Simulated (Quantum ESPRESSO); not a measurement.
The system is WO3.

```xyz
4
Lattice="3.8062 0.0000 0.0000 0.0000 3.8062 0.0000 0.0000 0.0000 3.8062" Properties=species:S:1:pos:R:3 pbc="T T T"
W     0.0000    0.0000    0.0000
O     1.9031    0.0000    0.0000
O     0.0000    1.9031    0.0000
O     0.0000    0.0000    1.9031
```

The cell comes from a database or a generator and needn't be the stable form of this composition.

Program: Quantum ESPRESSO 7.5. Alike in all runs: task dielectric tensor; no spin polarisation; cell as given; k mesh 6 × 6 × 6, shifted; cutoff (eV) 762; smearing fermi-dirac 0.05 eV.

Task: Order these runs on this cell by their pressure, lowest first.
A. level AM05; potentials or basis GBRV 1.5 PBE
B. level BLYP; potentials or basis GBRV 1.5 PBE
C. level LDA; potentials or basis GBRV 1.5 LDA; form of the LDA correlation PZ81

Result: C (-3.8 GPa), A (1.5 GPa), B (11.0 GPa).

Caveats: the potentials were made for another functional, which shifts forces and pressure (some runs); the cell is more than 3 GPa from zero pressure, which shifts response properties (some runs).

Timing: 3 timed runs behind this (inputs of 4 atoms) took 3.4 to 3.9 min of wall time each, on one thread of Arm Neoverse V2. The hosts were shared with other jobs.
